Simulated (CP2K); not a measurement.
Runs of CP2K 2026.2 on NbB2. The structure is hexagonal, space group P6/mmm (No. 191). Conventional cell: a = 3.086 Å, b = 3.086 Å, c = 3.306 Å, α = 90.00°, β = 90.00°, γ = 120.00°. Around Nb (site symmetry 6/mmm) lie 12 B at 2.43 Å. B (site symmetry -6m2) has 3 B at 1.78 Å as nearest neighbours. 

```tsv
task	level	potentials or basis	smearing	EPS_DEFAULT	NGRIDS	points a segment of the path (NPOINTS)	bands added on the path	CUTOFF of the grids	gap on the mesh (eV)	pressure (GPa)
band structure	PBEsol	POTENTIAL_UZH Nb GTH-PBE-q13, B GTH-PBE-q3; TZVP-MOLOPT-PBE-GTH basis	fermi-dirac 0.05 eV	1.0E-9	4	10	6	450 Ry	none	3.4
band structure	r2SCAN	POTENTIAL_UZH Nb GTH-SCAN-q13, B GTH-SCAN-q3; TZVP-MOLOPT-SCAN-GTH basis	fermi-dirac 0.1 eV	1.0E-9	4	6	4	675 Ry	none	5.9
band structure	LDA	GTH_POTENTIALS Nb GTH-PADE-q13, B GTH-PADE-q3; TZVP-MOLOPT-PBE-GTH basis	fermi-dirac 0.0259 eV	1.0E-9	4	8	2	450 Ry	none	-10.6
single point	PBEsol	POTENTIAL_UZH Nb GTH-PBE-q13, B GTH-PBE-q3; TZVP-MOLOPT-PBE-GTH basis	fermi-dirac 0.05 eV	1.0E-10	4	-	-	450 Ry	none	(a)
```

Alike in all rows: no spin polarisation; cell as given; k mesh 10 × 10 × 8.

Task: Estimate the missing entries.

Result: (a) 3.5.

Caveats: the basis of atomic orbitals isn't converged, which shifts pressures, moduli and gaps; the potentials were made for another functional, which shifts forces and pressure (some runs).

A k mesh can miss the band edges, and the runs leave out spin-orbit coupling on Nb.

A gap of «none» marks a metal or a gap under the smearing width.

Wall times with 3 atoms in the input: PBEsol single point, 98 s; PBEsol band structure, 1.8 min; LDA band structure, 1.8 min; r2SCAN band structure, 3.8 min. They ran on one thread of Arm Neoverse V2 or Intel Xeon 6975P-C (Granite Rapids). Launch command of the longest: `OMP_NUM_THREADS=1 cp2k.psmp -i nbb2_bands.inp -o nbb2_bands.out`. Each time covers all that its run computed. The hosts were shared with other jobs.
